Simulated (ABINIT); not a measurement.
# SiC (Moissanite 3C) (F-43m) in ABINIT: further runs

Aim: see how the results for SiC (Moissanite 3C) move with the level of theory and the settings. Levels: LDA, PBEsol. Tasks: single point.

All numbers are computed with ABINIT 10.8.3 (patched build); they aren't measurements. Logs are shortened: lines on timing, memory, paths and dates and some standing lists are left out, and cuts for length are marked. The log counts tension as positive stress, the text compression.

**Measured values to compare with.**

“Insight into the structural, elastic and electronic properties of a new orthorhombic 6O-SiC polytype”, 2020, pmc:7200658 quotes, for a bulk crystal of SiC: band gap 2.4 eV (indirect).

The results are compared with them further down.

**1. The crystal as given**

The structure is cubic, space group F-43m (No. 216). The conventional cell has a = 4.358 Å, b = 4.358 Å, c = 4.358 Å, α = 90.00°, β = 90.00°, γ = 90.00°. Si (site symmetry -43m) has 4 C at 1.89 Å as nearest neighbours. C (site symmetry -43m) has 4 Si at 1.89 Å as nearest neighbours.

**2. Single point, LDA**

Contents of run.abi:

```
# Pseudopotentials
pp_dirpath "./"
pseudos "Si.LDA_PW-JTH.xml, C.LDA_PW-JTH.xml"

# Structure
acell 3*1.0
rprim
     0.0000000000     4.1177132256     4.1177132256
     4.1177132256     0.0000000000     4.1177132256
     4.1177132256     4.1177132256     0.0000000000
ntypat 2
znucl 14 6
natom 2
typat 1 2
xcart
     0.0000000000     0.0000000000     0.0000000000
     3.2685000000     3.2685000000     3.2685000000 Angstrom

# Plane-wave basis
ecut 544.227725 eV
pawecutdg 40.0

# k points
kptopt 1
ngkpt 8 8 8
nshiftk 1
shiftk 0.0 0.0 0.0

# Exchange and correlation
ixc 7

# Bands and occupations
nband 8
occopt 3
tsmear 0.05 eV

# SCF cycle
nstep 100
tolvrs 1.0e-9

# Output
iomode 3
prtwf 0
prtden 0
prteig 0
prtebands 0
enunit 2
```

Potentials or basis: JTH PAW LDA v2.0.

Command:

```sh
$ abinit run.abi > log 2>&1
```

run.abo:

```text
.Version 10.8.3 of ABINIT
 Symmetries : space group F-4 3 m (#216); Bravais cF (face-center cubic)
================================================================================
 Values of the parameters that define the memory need of the present run
     intxc =       0    ionmov =       0      iscf =      17    lmnmax =       8
     lnmax =       4     mgfft =      24  mpssoang =       2    mqgrid =    3001
     natom =       2  nloc_mem =       2    nspden =       1   nspinor =       1
    nsppol =       1      nsym =      24    n1xccc =       1    ntypat =       2
    occopt =       3   xclevel =       1
       mpw =         608          nfft =       13824          nkpt =          29
 PAW method is used; the additional fine FFT grid is defined by:
   mgfftf=        36    nfftf =     46656
================================================================================
================================================================================

--------------------------------------------------------------------------------
------------- Echo of variables that govern the present computation ------------
--------------------------------------------------------------------------------
 -outvars: echo values of preprocessed input variables --------
            acell      1.0000000000E+00  1.0000000000E+00  1.0000000000E+00 Bohr
              amu      2.80855000E+01  1.20110000E+01
             ecut      2.00000000E+01 Hartree
           enunit           2
              ixc           7
         kptrlatt        8    0    0      0    8    0      0    0    8
          kptrlen      4.65866071E+01
            natom           2
            nband           8
            ngfft          24      24      24
          ngfftdg          36      36      36
             nkpt          29
            nstep         100
             nsym          24
           ntypat           2
           occopt           3
        pawecutdg      4.00000000E+01 Hartree
           prtden           0
        prtebands           0
           prteig           0
            prtwf           0
            rprim      0.0000000000E+00  4.1177132256E+00  4.1177132256E+00
                       4.1177132256E+00  0.0000000000E+00  4.1177132256E+00
                       4.1177132256E+00  4.1177132256E+00  0.0000000000E+00
          spgroup         216
           tolvrs      1.00000000E-09
           tsmear      1.83746611E-03 Hartree
            typat      1  2
           useylm           1
           xangst      0.0000000000E+00  0.0000000000E+00  0.0000000000E+00
                       3.2684999978E+00  3.2684999978E+00  3.2684999978E+00
            xcart      0.0000000000E+00  0.0000000000E+00  0.0000000000E+00
                       6.1765698384E+00  6.1765698384E+00  6.1765698384E+00
             xred      0.0000000000E+00  0.0000000000E+00  0.0000000000E+00
                       7.5000000000E-01  7.5000000000E-01  7.5000000000E-01
            znucl       14.00000    6.00000

================================================================================

 chkinp: Checking input parameters for consistency.

================================================================================
== DATASET  1 ==================================================================

--- !DatasetInfo
iteration_state: {dtset: 1, }
dimensions: {natom: 2, nkpt: 29, mband: 8, nsppol: 1, nspinor: 1, nspden: 1, mpw: 608, }
cutoff_energies: {ecut:  20.0, pawecutdg:  40.0, }
electrons: {nelect:   8.00000000E+00, charge:   0.00000000E+00, occopt:   3.00000000E+00, tsmear:   1.83746611E-03, }
meta: {optdriver: 0, ionmov: 0, optcell: 0, iscf: 17, paral_kgb: 0, }
...

 Exchange-correlation functional for the present dataset will be:
  LDA: Perdew-Wang 92 LSD fit to Ceperley-Alder data - ixc=7
  J.P.Perdew and Y.Wang, PRB 45, 13244 (1992)

 Real(R)+Recip(G) space primitive vectors, cartesian coordinates (Bohr,Bohr^-1):
 R(1)=  0.0000000  4.1177132  4.1177132  G(1)= -0.1214266  0.1214266  0.1214266
 R(2)=  4.1177132  0.0000000  4.1177132  G(2)=  0.1214266 -0.1214266  0.1214266
 R(3)=  4.1177132  4.1177132  0.0000000  G(3)=  0.1214266  0.1214266 -0.1214266
 Unit cell volume ucvol=  1.3963629E+02 bohr^3
 Angles (23,13,12)=  6.00000000E+01  6.00000000E+01  6.00000000E+01 degrees

 Coarse grid specifications (used for wave-functions):

 getcut: wavevector=  0.0000  0.0000  0.0000  ngfft=  24  24  24
         ecut(hartree)=     20.000   => boxcut(ratio)=   2.04720

 Fine grid specifications (used for densities):

 getcut: wavevector=  0.0000  0.0000  0.0000  ngfft=  36  36  36
         ecut(hartree)=     40.000   => boxcut(ratio)=   2.17138

--- Pseudopotential description ------------------------------------------------
- pspini: atom type   1  psp file is ./Si.LDA_PW-JTH.xml
 Pseudopotential format is: paw10
 basis_size (lnmax)=  4 (lmn_size=  8), orbitals=   0   0   1   1
 Spheres core radius: rc_sph= 1.90944987
 Shapefunction is BESSEL type: shapef(r,l)=aa(1,l)*jl(q(1,l)*r)+aa(2,l)*jl(q(2,l)*r)
 Radius for shape functions =  1.60149249
 Compensation charge density is not taken into account in XC energy/potential

- pspini: atom type   2  psp file is ./C.LDA_PW-JTH.xml
 Pseudopotential format is: paw10
 basis_size (lnmax)=  4 (lmn_size=  8), orbitals=   0   0   1   1
 Spheres core radius: rc_sph= 1.50736703
 Shapefunction is SIN type: shapef(r)=[sin(pi*r/rshp)/(pi*r/rshp)]**2
 Radius for shape functions =  1.30052589
 Compensation charge density is not taken into account in XC energy/potential

   6.65779614E+01                                ecore*ucvol(ha*bohr**3)
--------------------------------------------------------------------------------

================================================================================

--- !BeginCycle
iteration_state: {dtset: 1, }
solver: {iscf: 17, nstep: 100, nline: 4, wfoptalg: 10, }
tolerances: {tolvrs: 1.00E-09, }
...

     iter   Etot(hartree)      deltaE(h)  residm     nres2
 ETOT  1  -9.8363028366268    -9.836E+00 2.621E-01 2.477E+01
 ETOT  2  -9.8078014512117     2.850E-02 1.251E-02 2.950E+00
 ETOT  3  -9.8039167758004     3.885E-03 7.855E-03 3.706E-01
 ETOT  4  -9.8035976846464     3.191E-04 1.618E-03 2.885E-03
 ETOT  5  -9.8036089614499    -1.128E-05 1.325E-03 3.857E-04
 ETOT  6  -9.8036102366529    -1.275E-06 3.495E-04 5.351E-06
 ETOT  7  -9.8036103141139    -7.746E-08 2.138E-04 3.186E-07
 ETOT  8  -9.8036103209178    -6.804E-09 4.592E-05 4.669E-09
 ETOT  9  -9.8036103218287    -9.109E-10 2.696E-05 1.288E-09
 ETOT 10  -9.8036103219410    -1.123E-10 5.699E-06 3.766E-11

 At SCF step   10       nres2   =  3.77E-11 < tolvrs=  1.00E-09 =>converged.

 Cartesian components of stress tensor (hartree/bohr^3)
  sigma(1 1)=  1.58992199E-04  sigma(3 2)=  0.00000000E+00
  sigma(2 2)=  1.58992199E-04  sigma(3 1)=  0.00000000E+00
  sigma(3 3)=  1.58992199E-04  sigma(2 1)=  0.00000000E+00

--- !ResultsGS
iteration_state: {dtset: 1, }
comment   : Summary of ground state results
lattice_vectors:
- [  0.0000000,   4.1177132,   4.1177132, ]
- [  4.1177132,   0.0000000,   4.1177132, ]
- [  4.1177132,   4.1177132,   0.0000000, ]
lattice_lengths: [   5.82333,    5.82333,    5.82333, ]
lattice_angles: [ 60.000,  60.000,  60.000, ] # degrees, (23, 13, 12)
lattice_volume:   1.3963629E+02
convergence: {deltae: -1.123E-10, res2:  3.766E-11, residm:  5.699E-06, diffor: null, }
etotal    :  -9.80361032E+00
entropy   :   0.00000000E+00
fermie    :   3.06238941E-01
cartesian_stress_tensor: # hartree/bohr^3
- [  1.58992199E-04,   0.00000000E+00,   0.00000000E+00, ]
- [  0.00000000E+00,   1.58992199E-04,   0.00000000E+00, ]
- [  0.00000000E+00,   0.00000000E+00,   1.58992199E-04, ]
pressure_GPa:  -4.6777E+00
xred      :
- [  0.0000E+00,   0.0000E+00,   0.0000E+00, Si]
- [  7.5000E-01,   7.5000E-01,   7.5000E-01,  C]
cartesian_forces: # hartree/bohr
- [ -1.78805599E-30,   5.10873139E-31,   7.66309708E-31, ]
- [  1.78805599E-30,  -5.10873139E-31,  -7.66309708E-31, ]
force_length_stats: {min:   2.01130956E-30, max:   2.01130956E-30, mean:   2.01130956E-30, }
...

 Integrated electronic density in atomic spheres:
 ------------------------------------------------
 Atom  Sphere_radius  Integrated_density
    1        1.90945          1.70678909
    2        1.50737          2.55605162

================================================================================

 ----iterations are completed or convergence reached----

 Mean square residual over all n,k,spin=   31.136E-09; max=  56.987E-07
 reduced coordinates (array xred) for    2 atoms
       0.000000000000      0.000000000000      0.000000000000
       0.750000000000      0.750000000000      0.750000000000
 rms dE/dt=  6.0727E-30; max dE/dt=  8.4145E-30; dE/dt below (all hartree)
    1      -0.000000000000      0.000000000000      0.000000000000
    2       0.000000000000     -0.000000000000     -0.000000000000

 cartesian coordinates (angstrom) at end:
    1      0.00000000000000     0.00000000000000     0.00000000000000
    2      3.26849999781472     3.26849999781472     3.26849999781472

 cartesian forces (hartree/bohr) at end:
    1     -0.00000000000000     0.00000000000000     0.00000000000000
    2      0.00000000000000    -0.00000000000000    -0.00000000000000
 frms,max,avg= 1.1612301E-30 1.7880560E-30   0.000E+00  0.000E+00  0.000E+00 h/b

 cartesian forces (eV/Angstrom) at end:
    1     -0.00000000000000     0.00000000000000     0.00000000000000
    2      0.00000000000000    -0.00000000000000    -0.00000000000000
 frms,max,avg= 5.9712853E-29 9.1945536E-29   0.000E+00  0.000E+00  0.000E+00 e/A
 length scales=  1.000000000000  1.000000000000  1.000000000000 bohr
              =  0.529177210544  0.529177210544  0.529177210544 angstroms
 Fermi (or HOMO) energy (hartree) =   0.30624   Average Vxc (hartree)=  -0.42933
 Eigenvalues (hartree) for nkpt=  29  k points:
 kpt#   1, nband=  8, wtk=  0.00195, kpt=  0.0000  0.0000  0.0000 (reduced coord)
  -0.28213    0.28192    0.28192    0.28192    0.51087    0.54505    0.54505    0.54505
      occupation numbers for kpt#   1
   2.00000    2.00000    2.00000    2.00000    0.00000    0.00000    0.00000    0.00000
 prteigrs : prtvol=0 or 1, do not print more k-points.

 Fermi (or HOMO) energy (eV) =   8.33319   Average Vxc (eV)= -11.68270
 Eigenvalues (   eV  ) for nkpt=  29  k points:
 kpt#   1, nband=  8, wtk=  0.00195, kpt=  0.0000  0.0000  0.0000 (reduced coord)
  -7.67703    7.67150    7.67150    7.67150   13.90139   14.83150   14.83150   14.83150
 prteigrs : prtvol=0 or 1, do not print more k-points.

--- !EnergyTerms
iteration_state     : {dtset: 1, }
comment             : Components of total free energy in Hartree
kinetic             :  5.06681449230461E+00
hartree             :  1.16227550919340E+00
xc                  : -4.59443394235124E+00
Ewald energy        : -1.04656108845111E+01
psp_core            :  4.76795563315060E-01
local_psp           : -3.99647915641839E+00
PAW spherical_terms :  2.54702808031321E+00
internal            : -9.80361033815444E+00
'-kT*entropy'       : -1.38331311151535E-09
total_energy        : -9.80361033953775E+00
total_energy_eV     : -2.66769827554255E+02
...

--- !EnergyTermsDC
iteration_state     : {dtset: 1, }
comment             : '"Double-counting" decomposition of free energy'
band_energy         :  5.24332104267468E-01
Ewald energy        : -1.04656108845111E+01
psp_core            :  4.76795563315060E-01
xc_dc               : -1.68912532551047E+00
PAW spherical_terms :  1.34999822188131E+00
internal            : -9.80361032055771E+00
'-kT*entropy'       : -1.38331311151535E-09
total_energy_dc     : -9.80361032194102E+00
total_energy_dc_eV  : -2.66769827075423E+02
...

--- !EnergyTermsWithPAWCore
iteration_state     : {dtset: 1, }
comment             : 'Components of total free energy, including PAW core contributions'
Total energy        : -3.26873817820825E+02
Total energy DC     : -3.26873817803228E+02
Total energy (eV)   : -8.89468971042090E+03
Total energy DC (eV): -8.89468970994207E+03
...

 Cartesian components of stress tensor (hartree/bohr^3)
  sigma(1 1)=  1.58992199E-04  sigma(3 2)=  0.00000000E+00
  sigma(2 2)=  1.58992199E-04  sigma(3 1)=  0.00000000E+00
  sigma(3 3)=  1.58992199E-04  sigma(2 1)=  0.00000000E+00

-Cartesian components of stress tensor (GPa)         [Pressure= -4.6777E+00 GPa]
- sigma(1 1)=  4.67771199E+00  sigma(3 2)=  0.00000000E+00
- sigma(2 2)=  4.67771199E+00  sigma(3 1)=  0.00000000E+00
- sigma(3 3)=  4.67771199E+00  sigma(2 1)=  0.00000000E+00

== END DATASET(S) ==============================================================
================================================================================

 -outvars: echo values of variables after computation  --------
            acell      1.0000000000E+00  1.0000000000E+00  1.0000000000E+00 Bohr
           etotal     -9.8036103219E+00
            fcart     -1.7880559861E-30  5.1087313888E-31  7.6630970833E-31
                       1.7880559861E-30 -5.1087313888E-31 -7.6630970833E-31
            rprim      0.0000000000E+00  4.1177132256E+00  4.1177132256E+00
                       4.1177132256E+00  0.0000000000E+00  4.1177132256E+00
                       4.1177132256E+00  4.1177132256E+00  0.0000000000E+00
           strten      1.5899219887E-04  1.5899219887E-04  1.5899219887E-04
                       0.0000000000E+00  0.0000000000E+00  0.0000000000E+00
           xangst      0.0000000000E+00  0.0000000000E+00  0.0000000000E+00
                       3.2684999978E+00  3.2684999978E+00  3.2684999978E+00
             xred      0.0000000000E+00  0.0000000000E+00  0.0000000000E+00
                       7.5000000000E-01  7.5000000000E-01  7.5000000000E-01
 Calculation completed.
```

Wall time 4.4 s (1 thread of Arm Neoverse V1, shared host); peak memory 0.07 GiB.

Results:

```
Free energy                                           : -266.7698 eV
Pressure                                              : -4.7 GPa
Band gap on the k mesh                                : 1.31 eV, indirect (least direct gap 4.53 eV)
Valence electrons inside the program's atomic spheres : Si 1.71; C 2.56
```

[end of part 1 of 2]
